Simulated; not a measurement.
## Calculated with an electronic-structure code: CdSnF$_{6}$, relaxation

The input file (plane waves):

```yaml
crystal:
  lattice:
    - [5.410654, 0.0, 0.0]
    - [-2.705327, 4.685767, 0.0]
    - [0.0, -3.123841, 4.859845]
  atoms:
    - { symbol: F, position: [0.421, 0.23, 0.249] }
    - { symbol: F, position: [0.019, 0.44, 0.249] }
    - { symbol: F, position: [0.809, 0.828, 0.249] }
    - { symbol: F, position: [0.579, 0.77, 0.751] }
    - { symbol: F, position: [0.981, 0.56, 0.751] }
    - { symbol: F, position: [0.191, 0.172, 0.751] }
    - { symbol: Cd, position: [0.5, 0.0, 0.5] }
    - { symbol: Sn, position: [0.0, 0.0, 0.0] }
  symmetry: { tolerance: 0.0003 }
kpoints:
  mp_grid: { grid: [6, 6, 6], shift: [0, 0, 0] }
magnetization:
  spin_polarized: false
scf:
  occupations: { method: fermi_dirac }
  lower_state_search: "off"
hamiltonian:
  pseudopotentials: { kind: paw }
  xc: pbesol
basis:
  ecutwfc: 420
  fft_grid_basis: typed
relax:
  max_steps: 80
  cell: { p_target: 0.0 }
output:
  forces: true
  stress: true
  eigenvalues: true
  bader: true
  populations: true
  elf: true
  write_potential: true
  volumetric_format: npy
  dos:
    e_range: [-12, 8]
    de: 0.05
    projected: { site_lists: { Cd: [Cd], F: [F], Sn: [Sn] } }
  write_density: true
checkpoint:
  read: saved_state
```

Launch command:

```bash
dft run input.yaml --threads 2 --pin off --max-ram 3584MiB --backend cpu --events-out ev --progress --plain --runs-dir out
```

Origin of the cell: a database entry, scaled a little.

The smearing width isn't typed, so it takes its default of 0.1 eV.

The saved state is a converged single point of the same cell.

Steps («new basis» is an SCF on plane waves selected anew at the same cell):

```
step  ΔF (meV/atom)  max force component (eV/Å)  P (GPa)  volume (Å³)  SCF iterations   step was
   1            0.0                       1.254   -11.69       123.21               6   accepted
   2         -163.0                       0.362    -1.51       112.95               7   accepted
   3         -178.4                       0.098     0.19       117.18               7   accepted
   4         -178.7                       0.069    -0.74       122.61               7   accepted
   5         -179.2                       0.025    -0.01       123.57               5   accepted
   6         -179.0                       0.007     0.00       124.28               6   accepted
   7         -178.8                       0.004     0.01       124.56               6   accepted
   8         -179.7                       0.003     0.09       124.56               5  new basis
   9         -179.5                       0.006    -0.03       124.94               6   accepted
  10         -179.7                       0.006    -0.02       124.94               5  new basis
```

Step 1, with forces in eV/Å:

```xyz
8
Lattice="5.411 0.000 0.000 -2.705 4.686 0.000 0.000 -3.124 4.860" Properties=species:S:1:pos:R:3:forces:R:3 pbc="T T T" step=1
F     1.656    0.300    1.210   -0.698   -1.045   -0.587
F    -1.088    1.284    1.210    1.254   -0.082   -0.587
F     2.137    3.102    1.210   -0.556    1.127   -0.587
F     1.050    1.262    3.650    0.698    1.045    0.587
F     3.793    0.278    3.650   -1.254    0.082    0.587
F     0.568   -1.540    3.650    0.556   -1.127    0.587
Cd    2.705   -1.562    2.430    0.000    0.000    0.000
Sn    0.000    0.000    0.000    0.000    0.000    0.000
```

Step 2, with forces in eV/Å:

```xyz
8
Lattice="5.213 0.000 0.000 -2.606 4.514 0.000 0.000 -3.010 4.800" Properties=species:S:1:pos:R:3:forces:R:3 pbc="T T T" step=2
F     1.629    0.108    1.155   -0.201   -0.302   -0.128
F    -0.908    1.357    1.155    0.362   -0.023   -0.128
F     1.885    3.050    1.155   -0.161    0.325   -0.128
F     0.977    1.397    3.645    0.201    0.302    0.128
F     3.514    0.148    3.645   -0.362    0.023    0.128
F     0.721   -1.545    3.645    0.161   -0.325    0.128
Cd    2.606   -1.505    2.400    0.000    0.000    0.000
Sn    0.000    0.000    0.000    0.000    0.000    0.000
```

Step 3, with forces in eV/Å:

```xyz
8
Lattice="5.267 0.000 0.000 -2.634 4.561 0.000 0.000 -3.041 4.877" Properties=species:S:1:pos:R:3:forces:R:3 pbc="T T T" step=3
F     1.617   -0.012    1.156   -0.080   -0.058   -0.069
F    -0.798    1.407    1.156    0.090   -0.040   -0.069
F     1.814    3.167    1.156   -0.010    0.098   -0.069
F     1.017    1.533    3.722    0.080    0.058    0.069
F     3.431    0.114    3.722   -0.090    0.040    0.069
F     0.819   -1.647    3.722    0.010   -0.098    0.069
Cd    2.634   -1.520    2.439    0.000    0.000    0.000
Sn    0.000    0.000    0.000    0.000    0.000    0.000
```

Step 4, with forces in eV/Å:

```xyz
8
Lattice="5.356 0.000 0.000 -2.678 4.638 0.000 0.000 -3.092 4.935" Properties=species:S:1:pos:R:3:forces:R:3 pbc="T T T" step=4
F     1.616   -0.084    1.151   -0.017   -0.069    0.027
F    -0.735    1.441    1.151    0.068    0.020    0.027
F     1.798    3.281    1.151   -0.051    0.049    0.027
F     1.062    1.630    3.784    0.017    0.069   -0.027
F     3.413    0.105    3.784   -0.068   -0.020   -0.027
F     0.880   -1.735    3.784    0.051   -0.049   -0.027
Cd    2.678   -1.546    2.468    0.000    0.000    0.000
Sn    0.000    0.000    0.000    0.000    0.000    0.000
```

Step 5, with forces in eV/Å:

```xyz
8
Lattice="5.387 0.000 0.000 -2.694 4.665 0.000 0.000 -3.110 4.917" Properties=species:S:1:pos:R:3:forces:R:3 pbc="T T T" step=5
F     1.610   -0.125    1.151   -0.025    0.007   -0.016
F    -0.697    1.457    1.151    0.006   -0.025   -0.016
F     1.780    3.334    1.151    0.018    0.018   -0.016
F     1.084    1.680    3.766    0.025   -0.007    0.016
F     3.390    0.098    3.766   -0.006    0.025    0.016
F     0.913   -1.779    3.766   -0.018   -0.018    0.016
Cd    2.694   -1.555    2.458    0.000    0.000    0.000
Sn    0.000    0.000    0.000    0.000    0.000    0.000
```

Step 10, with forces in eV/Å:

```xyz
8
Lattice="5.432 0.000 0.000 -2.716 4.704 0.000 0.000 -3.136 4.889" Properties=species:S:1:pos:R:3:forces:R:3 pbc="T T T" step=10
F     1.610   -0.144    1.148   -0.006    0.000   -0.004
F    -0.680    1.466    1.148    0.003   -0.005   -0.004
F     1.786    3.383    1.148    0.003    0.005   -0.004
F     1.106    1.713    3.741    0.006    0.000    0.004
F     3.396    0.102    3.741   -0.003    0.005    0.004
F     0.930   -1.815    3.741   -0.003   -0.005    0.004
Cd    2.716   -1.568    2.444    0.000    0.000    0.000
Sn    0.000    0.000    0.000    0.000    0.000    0.000
```

```
Free energy lowered by  : 179.7 meV/atom
Volume change           : 1.40 %
Final pressure          : -0.02 GPa
Relaxation steps listed : 10
```

Caveats: the relaxation held the start's symmetry, so the end may be a saddle point.

Time: 100 s on 2 threads of Arm Neoverse V2, with other jobs on the host, peak memory 0.6 GiB, from a saved density.
